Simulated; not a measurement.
# ZrPt: element swaps in one structure, part 2 of 2

The structure type of ZrPt is kept and its elements are changed: Zr → Hf; Pt → Pd, Zr → Ti. Wanted are volume, gap and formation energy of each.

DFT PBE, scalar-relativistic, plane waves, PAW. Earlier steps stand in the parts before.

## (7) Quick check of gap, pressure and forces (TiPd)

input.yaml

```yaml
crystal:
  lattice:
    - [3.2652620086, 0.0, 0.0]
    - [0.0, 3.2652620086, 0.0]
    - [0.0, 0.0, 3.2652620086]
  atoms:
    - { symbol: Ti, position: [0.5, 0.5, 0.5] }
    - { symbol: Pd, position: [0.0, 0.0, 0.0] }
basis:
  ecutwfc: 420
kpoints:
  mp_grid: { grid: [6, 6, 6] }
hamiltonian:
  xc: pbe
scf:
  occupations: { method: gaussian, width: 0.1 }
output:
  forces: true
  stress: true
  eigenvalues: true
```

Launch:

```
> dft run input.yaml --threads 1 --pin off --max-ram 1331MiB --backend cpu --events-out ev --progress --plain --runs-dir out
```

Output, cut to the lines that bear on the results:

```text
Warning: RAYON_NUM_THREADS=1 ignored (pool sized by the plan → 1); use --threads N
[...]
Pseudopotentials: kind: paw
Pseudopotential: Ti, paw, valence charge 12, recommended cutoff 420 eV (normal), Ti.paw
Pseudopotential: Pd, paw, valence charge 18, recommended cutoff 420 eV (normal), Pd.paw
Functional definition: PBE
[...]
Crystal: 2 atoms, lattice volume = 34.814 Å³
Basis set: ecut = 420 eV, 691 PW (Γ), exchange–correlation on 48×48×48 points (8 copies of the dense FFT grid, shifted against one another)
Bands: 19, of which v1, the nominal top of the filled ones, is band 15 counted from 1 (14 counted from 0)
Symmetry: 48 space group operations
Space group: Pm-3m (ITA 221), of the structure as read, at distance tolerance 3.3e-5 Å
k-points: 20 of 216
[...]
SCF iter   1: F=—  HF=-9473.354564 eV  |F-HF|=—  |Δ(HF+E_count)|=         —  Δρ=4.06e-3  dr2=7.96e-3  ethr=1.77e-3  ⟨swp⟩=4.5  Hψ=1507  notcnv=0
[...]
SCF iter   6: F=-9473.354464 eV  HF=-9473.354464 eV  |F-HF|=3.37e-9  |Δ(HF+E_count)|=  5.89e-10  Δρ=5.39e-6  dr2=6.66e-9  ethr=3.33e-10  ⟨swp⟩=4.0  Hψ=1186  notcnv=0
[...]
SCF converged after 6 iterations
Free energy (F): -9473.354464 eV
[...]
E sigma→0 (E₀):  -9473.342390 eV
Entropy (-TS):   -0.024149 eV (-12.074 meV/atom)
Fermi energy:    15.401806 eV
[...]
--- Forces (eV/Å), atoms counted from 1 ---
  atom   1  Ti     0.00000000    -0.00000000    -0.00000000
  atom   2  Pd     0.00000000     0.00000000    -0.00000000
[...]
--- Stress (GPa, compression-positive) ---
      -10.652751      -0.000000       0.000000
       -0.000000     -10.652751       0.000000
        0.000000       0.000000     -10.652751
  P = ⅓ Tr σ = -10.6528 GPa (-106.528 kbar)
--- Band table (eV; the first three rows and the last of 20) ---
  k-point 0: bands = ["-69.5364", "-42.2643", "-35.2323", "-35.2323", "-35.2323", "-18.4286", "-18.4286", "-18.4286", "8.4617", "10.7520", "10.7520", "12.5727", "12.5727", "12.5727", "15.7538", "15.7538", "17.2411", "17.2411", "17.2411"]
[...]
```

It took 1.7 s on 1 thread of an Arm CPU, shared host; peak memory 0.4 GiB.

From the probe: pressure -10.7 GPa, largest force 0.00 eV/Å, gap on this mesh none (metal). Stress or forces are large, so a loose relaxation on a coarse mesh comes first.

## (8) A loose first relaxation (TiPd)

Edit input.yaml of step 7 so:

```diff
@@ -20 +20,6 @@
   eigenvalues: true
+relax:
+  adjacent_minimum: "off"
+  f_tol: 0.05
+  max_steps: 60
+  cell: { stress_tol: 0.5 }
```

Launch:

```
> dft run input.yaml --threads 1 --pin off --max-ram 1331MiB --backend cpu --events-out ev --progress --plain --runs-dir out
```

Output:

```text
Warning: RAYON_NUM_THREADS=1 ignored (pool sized by the plan → 1); use --threads N
[... 9 set-up lines as earlier in the session ...]
Crystal: 2 atoms, lattice volume = 34.814 Å³
Basis set: ecut = 420 eV, 691 PW (Γ), exchange–correlation on 48×48×48 points (8 copies of the dense FFT grid, shifted against one another)
Bands: 19, of which v1, the nominal top of the filled ones, is band 15 counted from 1 (14 counted from 0)
[... 2 set-up lines as earlier in the session ...]
k-points: 20 of 216
Non-local potential: Ti, projectors of the file, l = 0: 3, l = 1: 2, l = 2: 3, l = 3: 1
Non-local potential: Pd, projectors of the file, l = 0: 2, l = 1: 2, l = 2: 2, l = 3: 1
[... 1 set-up line as earlier in the session ...]
PAW one-centre angular grid: Ti, 590 points (default); XC on 64 Gauss nodes
PAW one-centre angular grid: Pd, 590 points (default); XC on 64 Gauss nodes
[... 3 set-up lines as earlier in the session ...]
SCF iter   1: F=—  HF=-9473.354567 eV  |F-HF|=—  |Δ(HF+E_count)|=         —  Δρ=4.06e-3  dr2=7.96e-3  ethr=1.77e-3  ⟨swp⟩=4.5  Hψ=1507  notcnv=0
preconditioner: auto → none  [metal: Δε(μ)=0.063 eV  Ē_g=4.110 eV  σ=0.100 eV  W_gap=0.33  n_scr=6 (ndim 8)  ℏωp=23.5 eV  f_vac=0.000  D(μ)=4.84/eV (n_scr^D=80)  sad-step TF]
SCF iter   2: F=—  HF=-9473.354924 eV  |F-HF|=—  |Δ(HF+E_count)|=   3.56e-4  Δρ=2.69e-3  dr2=4.10e-3  ethr=2.65e-5  ⟨swp⟩=1.4  Hψ=566  notcnv=0
SCF iter   3: F=—  HF=-9473.354540 eV  |F-HF|=—  |Δ(HF+E_count)|=   3.83e-4  Δρ=7.60e-4  dr2=2.11e-4  ethr=1.37e-5  ⟨swp⟩=1.8  Hψ=413  notcnv=0
SCF iter   4: F=—  HF=-9473.354503 eV  |F-HF|=—  |Δ(HF+E_count)|=   3.77e-5  Δρ=2.27e-4  dr2=7.64e-6  ethr=7.03e-7  ⟨swp⟩=2.0  Hψ=525  notcnv=0
SCF iter   5: F=—  HF=-9473.354464 eV  |F-HF|=—  |Δ(HF+E_count)|=   3.87e-5  Δρ=5.18e-5  dr2=6.22e-7  ethr=2.55e-8  ⟨swp⟩=2.1  Hψ=544  notcnv=0
SCF iter   6: F=-9473.354464 eV  HF=-9473.354464 eV  |F-HF|=3.37e-9  |Δ(HF+E_count)|=  5.48e-10  Δρ=5.40e-6  dr2=6.66e-9  ethr=3.33e-10  ⟨swp⟩=4.0  Hψ=1186  notcnv=0
SCF 1 converged in 6 iterations: F = -9473.354464 eV  dr2 = 6.66e-9
relax step   1: F+E_penalty+E_count = -9473.35446401 eV  Δ(F+E_penalty+E_count) = +0.000e0 eV  max|allowed force component| = 9.466e-30 eV/Å  Δτ_max = 0.0000 Å  P = -10.653 GPa  Ω = 34.814 Å³  (6 SCF iters, dr2 threshold 1.00e-7 eV, accepted)
Crystal: 2 atoms, lattice volume = 29.967 Å³
Basis set: ecut = 420 eV, 587 PW (Γ), exchange–correlation on 48×48×48 points (8 copies of the dense FFT grid, shifted against one another)
[... 2 set-up lines as earlier in the session ...]
SCF iter   1: F=—  HF=-9473.620790 eV  |F-HF|=—  |Δ(HF+E_count)|=         —  Δρ=6.00e-2  dr2=1.87e0  ethr=3.10e-3  ⟨swp⟩=4.8  Hψ=1445  notcnv=0
preconditioner: auto → none  [metal: Δε(μ)=0.055 eV  Ē_g=4.500 eV  σ=0.100 eV  W_gap=0.30  n_scr=6 (ndim 8)  ℏωp=25.4 eV  f_vac=0.000  D(μ)=4.84/eV (n_scr^D=80)]
SCF iter   2: F=—  HF=-9473.440233 eV  |F-HF|=—  |Δ(HF+E_count)|=   1.81e-1  Δρ=2.46e-2  dr2=3.24e-1  ethr=3.10e-3  ⟨swp⟩=1.9  Hψ=593  notcnv=0  defer=1
SCF iter   3: F=—  HF=-9473.397181 eV  |F-HF|=—  |Δ(HF+E_count)|=   4.31e-2  Δρ=8.20e-3  dr2=3.11e-2  ethr=1.08e-3  ⟨swp⟩=2.0  Hψ=488  notcnv=0  defer=1
SCF iter   4: F=—  HF=-9473.392683 eV  |F-HF|=—  |Δ(HF+E_count)|=   4.50e-3  Δρ=1.28e-3  dr2=6.12e-4  ethr=1.04e-4  ⟨swp⟩=1.7  Hψ=478  notcnv=0  defer=1
SCF iter   5: F=—  HF=-9473.392678 eV  |F-HF|=—  |Δ(HF+E_count)|=   4.94e-6  Δρ=4.31e-4  dr2=9.22e-5  ethr=2.04e-6  ⟨swp⟩=1.8  Hψ=494  notcnv=0  defer=1
SCF iter   6: F=—  HF=-9473.392667 eV  |F-HF|=—  |Δ(HF+E_count)|=   1.05e-5  Δρ=1.19e-4  dr2=7.07e-6  ethr=3.07e-7  ⟨swp⟩=1.2  Hψ=393  notcnv=0  defer=1
SCF iter   7: F=-9473.392666 eV  HF=-9473.392667 eV  |F-HF|=8.90e-8  |Δ(HF+E_count)|=   8.53e-7  Δρ=1.35e-5  dr2=9.73e-8  ethr=6.67e-10  ⟨swp⟩=3.5  Hψ=1315  notcnv=0
SCF 2 converged in 7 iterations: F = -9473.392666 eV  dr2 = 9.73e-8
relax step   2: F+E_penalty+E_count = -9473.39266643 eV  Δ(F+E_penalty+E_count) = -3.820e-2 eV  max|allowed force component| = 2.728e-30 eV/Å  Δτ_max = 0.0000 Å  P = +11.271 GPa  Ω = 29.967 Å³  energy of the carried Pulay correction = +1.135e-3 eV  (7 SCF iters, dr2 threshold 2.00e-7 eV, accepted)
Crystal: 2 atoms, lattice volume = 32.277 Å³
Basis set: ecut = 420 eV, 619 PW (Γ), exchange–correlation on 48×48×48 points (8 copies of the dense FFT grid, shifted against one another)
iter 1 solved again at ethr=1.57e-3 eV; its pass at ethr=3.10e-3 eV (dr2=4.71e-1 eV) is discarded
SCF iter   1: F=—  HF=-9473.521799 eV  |F-HF|=—  |Δ(HF+E_count)|=         —  Δρ=2.84e-2  dr2=4.72e-1  ethr=1.57e-3  ⟨swp⟩=1.0  Hψ=1978  notcnv=0
preconditioner: auto → none  [metal: Δε(μ)=0.092 eV  Ē_g=4.811 eV  σ=0.100 eV  W_gap=0.42  n_scr=6 (ndim 8)  ℏωp=24.5 eV  f_vac=0.000  D(μ)=4.46/eV (n_scr^D=80)]
SCF iter   2: F=—  HF=-9473.462924 eV  |F-HF|=—  |Δ(HF+E_count)|=   5.89e-2  Δρ=8.35e-3  dr2=3.78e-2  ethr=1.57e-3  ⟨swp⟩=1.9  Hψ=454  notcnv=0
SCF iter   3: F=—  HF=-9473.456937 eV  |F-HF|=—  |Δ(HF+E_count)|=   5.99e-3  Δρ=2.24e-3  dr2=2.57e-3  ethr=1.26e-4  ⟨swp⟩=2.0  Hψ=589  notcnv=0
SCF iter   4: F=—  HF=-9473.456546 eV  |F-HF|=—  |Δ(HF+E_count)|=   3.90e-4  Δρ=4.81e-4  dr2=3.24e-5  ethr=8.58e-6  ⟨swp⟩=2.1  Hψ=465  notcnv=0
SCF iter   5: F=—  HF=-9473.456535 eV  |F-HF|=—  |Δ(HF+E_count)|=   1.09e-5  Δρ=9.35e-5  dr2=3.29e-6  ethr=1.08e-7  ⟨swp⟩=3.0  Hψ=712  notcnv=0
SCF iter   6: F=—  HF=-9473.456536 eV  |F-HF|=—  |Δ(HF+E_count)|=   1.67e-7  Δρ=2.74e-5  dr2=3.61e-7  ethr=1.10e-8  ⟨swp⟩=1.9  Hψ=474  notcnv=0
SCF iter   7: F=-9473.456536 eV  HF=-9473.456536 eV  |F-HF|=1.25e-8  |Δ(HF+E_count)|=   3.56e-8  Δρ=5.66e-6  dr2=1.41e-8  ethr=6.67e-10  ⟨swp⟩=3.4  Hψ=1078  notcnv=0
SCF 3 converged in 7 iterations: F = -9473.456536 eV  dr2 = 1.41e-8
relax step   3: F+E_penalty+E_count = -9473.45653560 eV  Δ(F+E_penalty+E_count) = -6.387e-2 eV  max|allowed force component| = 1.525e-29 eV/Å  Δτ_max = 0.0000 Å  P = -1.483 GPa  Ω = 32.277 Å³  energy of the carried Pulay correction = +5.733e-4 eV  (7 SCF iters, dr2 threshold 2.00e-7 eV, accepted)
Crystal: 2 atoms, lattice volume = 31.990 Å³
iter 1 solved again at ethr=2.29e-5 eV; its pass at ethr=3.10e-3 eV (dr2=6.86e-3 eV) is discarded
SCF iter   1: F=—  HF=-9473.459000 eV  |F-HF|=—  |Δ(HF+E_count)|=         —  Δρ=3.49e-3  dr2=6.97e-3  ethr=2.29e-5  ⟨swp⟩=1.0  Hψ=1652  notcnv=0
preconditioner: auto → none  [metal: Δε(μ)=0.015 eV  Ē_g=4.545 eV  σ=0.100 eV  W_gap=0.08  n_scr=6 (ndim 8)  ℏωp=24.6 eV  f_vac=0.000  D(μ)=4.59/eV (n_scr^D=80)]
SCF iter   2: F=—  HF=-9473.458213 eV  |F-HF|=—  |Δ(HF+E_count)|=   7.87e-4  Δρ=1.14e-3  dr2=7.55e-4  ethr=2.29e-5  ⟨swp⟩=1.1  Hψ=383  notcnv=0
SCF iter   3: F=—  HF=-9473.458103 eV  |F-HF|=—  |Δ(HF+E_count)|=   1.10e-4  Δρ=3.05e-4  dr2=4.73e-5  ethr=2.52e-6  ⟨swp⟩=1.8  Hψ=418  notcnv=0
SCF iter   4: F=—  HF=-9473.458087 eV  |F-HF|=—  |Δ(HF+E_count)|=   1.59e-5  Δρ=5.02e-5  dr2=3.33e-7  ethr=1.58e-7  ⟨swp⟩=2.1  Hψ=463  notcnv=0
iter 5 did not close the SCF: its close was put off for the readings that it lacked (scf_convergence_deferred on its scf_iter line)
SCF iter   5: F=-9473.458087 eV  HF=-9473.458087 eV  |F-HF|=2.00e-9  |Δ(HF+E_count)|=   1.14e-7  Δρ=7.35e-6  dr2=8.73e-9  ethr=1.11e-9  ⟨swp⟩=2.7  Hψ=686  notcnv=0
SCF iter   6: F=-9473.458087 eV  HF=-9473.458087 eV  |F-HF|=3.17e-10  |Δ(HF+E_count)|=   3.67e-9  Δρ=9.83e-7  dr2=3.39e-10  ethr=2.91e-11  ⟨swp⟩=2.0  Hψ=1125  notcnv=0
SCF 4 converged in 6 iterations: F = -9473.458087 eV  dr2 = 3.39e-10
relax step   4: F+E_penalty+E_count = -9473.45808695 eV  Δ(F+E_penalty+E_count) = -1.551e-3 eV  max|allowed force component| = 6.048e-30 eV/Å  Δτ_max = 0.0000 Å  P = -0.164 GPa  Ω = 31.990 Å³  energy of the carried Pulay correction = +6.409e-4 eV  (6 SCF iters, dr2 threshold 2.00e-7 eV, accepted)
[... 1 set-up line as earlier in the session ...]
iter 1 solved again at ethr=2.94e-8 eV; its pass at ethr=3.10e-3 eV (dr2=8.82e-6 eV) is discarded
SCF iter   1: F=—  HF=-9473.457170 eV  |F-HF|=—  |Δ(HF+E_count)|=         —  Δρ=1.85e-4  dr2=1.82e-6  ethr=2.94e-8  ⟨swp⟩=3.0  Hψ=2502  notcnv=0
preconditioner: auto → none  [metal: Δε(μ)=0.028 eV  Ē_g=4.576 eV  σ=0.100 eV  W_gap=0.16  n_scr=6 (ndim 8)  ℏωp=24.6 eV  f_vac=0.000  D(μ)=4.54/eV (n_scr^D=80)]
SCF iter   2: F=—  HF=-9473.457160 eV  |F-HF|=—  |Δ(HF+E_count)|=   9.87e-6  Δρ=8.70e-5  dr2=5.04e-7  ethr=6.05e-9  ⟨swp⟩=2.0  Hψ=671  notcnv=0
SCF iter   3: F=—  HF=-9473.457160 eV  |F-HF|=—  |Δ(HF+E_count)|=   3.47e-7  Δρ=2.23e-5  dr2=9.39e-8  ethr=1.68e-9  ⟨swp⟩=2.0  Hψ=523  notcnv=0
iter 4 did not close the SCF: its close was put off for the readings that it lacked (scf_convergence_deferred on its scf_iter line)
SCF iter   4: F=-9473.457160 eV  HF=-9473.457160 eV  |F-HF|=2.12e-9  |Δ(HF+E_count)|=   4.29e-9  Δρ=4.36e-6  dr2=1.52e-9  ethr=3.13e-10  ⟨swp⟩=2.0  Hψ=639  notcnv=0
iter 5 did not close the SCF: its close was put off for the readings that it lacked (scf_convergence_deferred on its scf_iter line)
SCF iter   5: F=-9473.457160 eV  HF=-9473.457160 eV  |F-HF|=1.09e-11  |Δ(HF+E_count)|=   2.22e-9  Δρ=5.57e-7  dr2=6.20e-11  ethr=5.07e-12  ⟨swp⟩=2.8  Hψ=687  notcnv=0
SCF iter   6: F=-9473.457160 eV  HF=-9473.457160 eV  |F-HF|=0.00e0  |Δ(HF+E_count)|=  1.09e-11  Δρ=4.79e-8  dr2=2.42e-13  ethr=1.00e-12  ⟨swp⟩=2.0  Hψ=1128  notcnv=0
SCF 5 converged in 6 iterations: F = -9473.457160 eV  dr2 = 2.42e-13
relax step   5: F+E_penalty+E_count = -9473.45716029 eV  Δ(F+E_penalty+E_count) = +9.267e-4 eV  max|allowed force component| = 6.903e-30 eV/Å  Δτ_max = 0.0000 Å  P = -0.130 GPa  Ω = 31.990 Å³  stress off target by 1.30e-1 GPa  SCF on the basis re-selected at this cell (its energy is not comparable with the rows above)  (6 SCF iters)
basis re-selected at this cell: Δ(F+E_penalty+E_count) = +9.267e-4 eV, ΔP = +0.034 GPa vs the last step (what re-selecting the basis moved, of the pressure what is left beyond the Pulay correction that the steps carried, after the strain that the cell walked since its last selection, with what the two solves' SCF thresholds leave and, on support functions, any second-order correction that the steps lacked; it is no measure of the basis error at this ecutwfc). This SCF's stress stands 1.30e-1 GPa from its target on what of the cell is left free (relax.cell.stress_tol is 5.00e-1 GPa) and its largest allowed force component is 6.90e-30 eV/Å (relax.f_tol is 5.00e-2 eV/Å): within both
SCF converged after 6 iterations
Free energy (F): -9473.457160 eV
Harris-Foulkes:  -9473.457160 eV  (|F-HF|=0.00e0)
Internal energy: -9473.434436 eV  (E = F + TS)
E sigma→0 (E₀):  -9473.445798 eV
Entropy (-TS):   -0.022724 eV (-11.362 meV/atom)
Fermi energy:    17.139861 eV
--- Per-component energies (eV) ---
  E_band       = -326.625785
  E_kinetic    = 785.603024
  E_local      = -2740.161357  (includes V_loc(G=0)·N_el)
  E_nonlocal   = 222.732997
  E_hartree    = 1119.459932
  E_xc         = -267.015866
  E_vxc        = -334.716330  (∫ρ·V_xc dr)
  E_paw        = -4796.707919  (= ΣΔE_a)
  E_vpaw       = -499.004323  (= ΣTr[D̂ρ^β])
  E_aug_tail   = 0.000339  (compensation charges beyond the density's cutoff)
  E_ewald      = -3797.345586
  E_smearing   = -0.022724  (= −TS)
  E_closure    = 0.000000  (closes the sum)
  Σ components = -9473.457160   (vs F -9473.457160, Δ=0.00e0)
--- Forces (eV/Å), atoms counted from 1 ---
  atom   1  Ti     0.00000000    -0.00000000     0.00000000
  atom   2  Pd    -0.00000000     0.00000000     0.00000000
  max |Σ_I F_I| component: 1.35e-29 eV/Å
--- Stress (GPa, compression-positive) ---
       -0.129880      -0.000000      -0.000000
       -0.000000      -0.129880      -0.000000
       -0.000000      -0.000000      -0.129880
  P = ⅓ Tr σ = -0.1299 GPa (-1.299 kbar)
--- Band table (eV; the first three rows and the last of 20) ---
  k-point 0: bands = ["-68.0846", "-40.3966", "-33.7804", "-33.7804", "-33.7804", "-16.5596", "-16.5596", "-16.5596", "9.7452", "11.9241", "11.9241", "14.0237", "14.0237", "14.0237", "17.5309", "17.5309", "19.2176", "19.2176", "19.2176"]
  k-point 1: bands = ["-68.0840", "-40.3938", "-33.7903", "-33.7794", "-33.7794", "-16.6010", "-16.5576", "-16.5576", "10.2373", "12.1030", "12.2030", "13.9424", "13.9424", "14.1114", "17.2470", "17.6143", "18.6487", "18.6487", "19.0761"]
  k-point 2: bands = ["-68.0828", "-40.3881", "-33.8099", "-33.7773", "-33.7773", "-16.6830", "-16.5537", "-16.5537", "11.4574", "12.5296", "12.8943", "13.7886", "13.7886", "14.3020", "16.6107", "17.3822", "17.8049", "17.8049", "18.7792"]
  k-point 19: bands = ["-68.0775", "-40.3553", "-33.8159", "-33.8159", "-33.8159", "-16.6887", "-16.6887", "-16.6887", "12.6744", "12.6744", "12.6744", "15.1380", "15.1380", "15.4026", "15.4026", "15.4026", "19.4277", "19.4277", "23.8425"]
--- Relaxed structure (4 steps of the walk, 4 accepted, 1 SCFs on fresh bases) ---
  F+E_penalty+E_count = -9473.45716029 eV   max|allowed force component| = 6.903e-30 eV/Å   (the final SCF, on the basis selected at the relaxed cell)
  cell:  # Å, volume = 31.9903 Å³
    - [3.1744812712550536, -2.295066517061456e-33, -1.2518544638517031e-33]
    - [-4.156798796635783e-33, 3.1744812712550536, -1.2037062152420224e-34]
    - [4.172848212839012e-34, -3.6111186457260672e-34, 3.1744812712550536]
  atoms:
    - { symbol: Ti, position: [0.5, 0.5, 0.5] }
    - { symbol: Pd, position: [-1.4155776333891132e-33, 9.437184222593974e-34, 3.1457280741980376e-34] }
```

It took 9.4 s on 1 thread of an Arm CPU, shared host; peak memory 0.41 GiB.

Step by step:

| step | energy from step 1 (eV/cell) | largest force component (eV/Å) | pressure (GPa) | volume (Å³) |
| --- | --- | --- | --- | --- |
| 1 | 0.0000 | 0.0000 | -10.65 | 34.81 |
| 2 | -0.0382 | 0.0000 | 11.27 | 29.97 |
| 3 | -0.1021 | 0.0000 | -1.48 | 32.28 |
| 4 | -0.1036 | 0.0000 | -0.16 | 31.99 |
| 5 | -0.1027 | 0.0000 | -0.13 | 31.99 |

Step 1 is the start. Step 5 repeats the geometry before it on a plane-wave basis chosen anew for that cell, so its energy need not be comparable with the rows above.

|  | before | after | change |
| --- | --- | --- | --- |
| a (Å) | 3.265 | 3.174 | -2.8 % |
| b (Å) | 3.265 | 3.174 | -2.8 % |
| c (Å) | 3.265 | 3.174 | -2.8 % |
| volume (Å³/atom) | 17.41 | 16.00 | -8.1 % |
| shortest distance (Å) | 2.828 | 2.749 | -2.8 % |
| space group (0.01 Å) | Pm-3m | Pm-3m | same |

The run keeps the 48 symmetry operations of the start, so it could not have lowered the symmetry.

## (9) The relaxation (TiPd)

input.yaml

```yaml
crystal:
  lattice:
    - [3.1744812713, 0.0, 0.0]
    - [0.0, 3.1744812713, 0.0]
    - [0.0, 0.0, 3.1744812713]
  atoms:
    - { symbol: Ti, position: [0.5, 0.5, 0.5] }
    - { symbol: Pd, position: [0.0, 0.0, 0.0] }
basis:
  ecutwfc: 420
kpoints:
  mp_grid: { grid: [14, 14, 14] }
hamiltonian:
  xc: pbe
scf:
  occupations: { method: gaussian, width: 0.1 }
output:
  forces: true
  stress: true
  eigenvalues: true
relax:
  adjacent_minimum: "off"
  f_tol: 0.01
  max_steps: 60
  cell: { stress_tol: 0.1 }
```

Launch:

```
> dft run input.yaml --threads 1 --pin off --max-ram 1331MiB --backend cpu --events-out ev --progress --plain --runs-dir out
```

Output, cut to the lines that bear on the results:

```text
Warning: RAYON_NUM_THREADS=1 ignored (pool sized by the plan → 1); use --threads N
[...]
[... 4 set-up lines as earlier in the session ...]
[...]
Crystal: 2 atoms, lattice volume = 31.990 Å³
Basis set: ecut = 420 eV, 619 PW (Γ), exchange–correlation on 48×48×48 points (8 copies of the dense FFT grid, shifted against one another)
Bands: 19, of which v1, the nominal top of the filled ones, is band 15 counted from 1 (14 counted from 0)
[... 1 set-up line as earlier in the session ...]
Space group: Pm-3m (ITA 221), of the structure as read, at distance tolerance 3.2e-5 Å
k-points: 120 of 2744
[...]
SCF iter   1: F=—  HF=-9473.454096 eV  |F-HF|=—  |Δ(HF+E_count)|=         —  Δρ=1.00e-3  dr2=1.10e-4  ethr=1.77e-3  ⟨swp⟩=4.9  Hψ=9368  notcnv=0
[...]
       -0.000347       0.000000       0.000000
        0.000000      -0.000347      -0.000000
        0.000000      -0.000000      -0.000347
  P = ⅓ Tr σ = -0.0003 GPa (-0.003 kbar)
--- Band table (eV; the first three rows and the last of 120) ---
  k-point 0: bands = ["-68.0818", "-40.4752", "-33.7782", "-33.7782", "-33.7782", "-16.6355", "-16.6355", "-16.6355", "9.7267", "11.9190", "11.9190", "14.0169", "14.0169", "14.0169", "17.4833", "17.4833", "19.1518", "19.1518", "19.1518"]
[...]
--- Relaxed structure (3 steps of the walk, 3 accepted, 1 SCFs on fresh bases) ---
  F+E_penalty+E_count = -9473.45493020 eV   max|allowed force component| = 6.935e-30 eV/Å   (the final SCF, on the basis selected at the relaxed cell)
  cell:  # Å, volume = 32.0289 Å³
    - [3.175758455590691, -2.407412430484045e-35, -4.012354050806741e-36]
    - [-2.407412430484045e-35, 3.175758455590691, 8.024708101613482e-36]
    - [-1.2037062152420224e-35, 0.0, 3.175758455590691]
  atoms:
    - { symbol: Ti, position: [0.5, 0.5, 0.5] }
    - { symbol: Pd, position: [-3.621072384042487e-47, 1.4369334857311454e-48, -7.899625379395513e-38] }
```

It took 30 s on 1 thread of an Arm CPU, shared host; peak memory 0.49 GiB.

Relaxation path:

```csv
step,E - E(step 1) (eV/cell),largest force component (eV/Å),pressure (GPa),volume (Å³)
1,0.0000,0.0000,0.18,31.99
2,0.0000,0.0000,-0.17,32.07
3,0.0000,0.0000,0.00,32.03
4,0.0000,0.0000,0.00,32.03
```

Step 1 is the start. Step 4 repeats the geometry before it on a plane-wave basis chosen anew for that cell, so its energy need not be comparable with the rows above.

|  | before | after | change |
| --- | --- | --- | --- |
| a (Å) | 3.174 | 3.176 | 0.0 % |
| b (Å) | 3.174 | 3.176 | 0.0 % |
| c (Å) | 3.174 | 3.176 | 0.0 % |
| volume (Å³/atom) | 16.00 | 16.01 | +0.1 % |
| shortest distance (Å) | 2.749 | 2.750 | 0.0 % |
| space group (0.01 Å) | Pm-3m | Pm-3m | same |

The run keeps the 48 symmetry operations of the start, so it could not have lowered the symmetry.

## (10) Side by side

| swap | formula | volume (Å³/atom) | a (Å) | b (Å) | c (Å) | gap (eV) | space group | ΔH_f (eV/atom) |
| --- | --- | --- | --- | --- | --- | --- | --- | --- |
| none | ZrPt | 18.88 | 3.355 | 3.355 | 3.355 | metal | Pm-3m (221) | -0.920 |
| Zr → Hf | HfPt | 18.54 | 3.335 | 3.335 | 3.335 | metal | Pm-3m (221) | -0.947 |
| Pt → Pd, Zr → Ti | TiPd | 16.01 | 3.176 | 3.176 | 3.176 | metal | Pm-3m (221) | -0.463 |

Lengths are those of the computed cell. Formation energies count from the elements' standard states in the same functional (gases as molecules), at zero temperature and without zero-point motion.

## (11) Outcome

This closing draws on all 2 parts.

```
                                                                quantity                                                value
                                                          Zr → Hf (HfPt)  18.54 Å³/atom, gap none (metal), ΔH_f -0.95 eV/atom
                                                 Pt → Pd, Zr → Ti (TiPd)  16.01 Å³/atom, gap none (metal), ΔH_f -0.46 eV/atom
step 5, run with mixing.algorithm msr1, mixing.beta 0.1 (against step 4)                                         0.0 meV/atom
```

What this shows: The volume per atom runs from -15.2 % (TiPd) to -1.8 % (HfPt) against the relaxed parent. All of them are metals at this level. HfPt has the lowest formation energy in this structure (-0.95 eV/atom). A negative value alone does not show stability: other structures and competing compounds were not computed. The runs treat Hf, Pt without spin-orbit coupling.
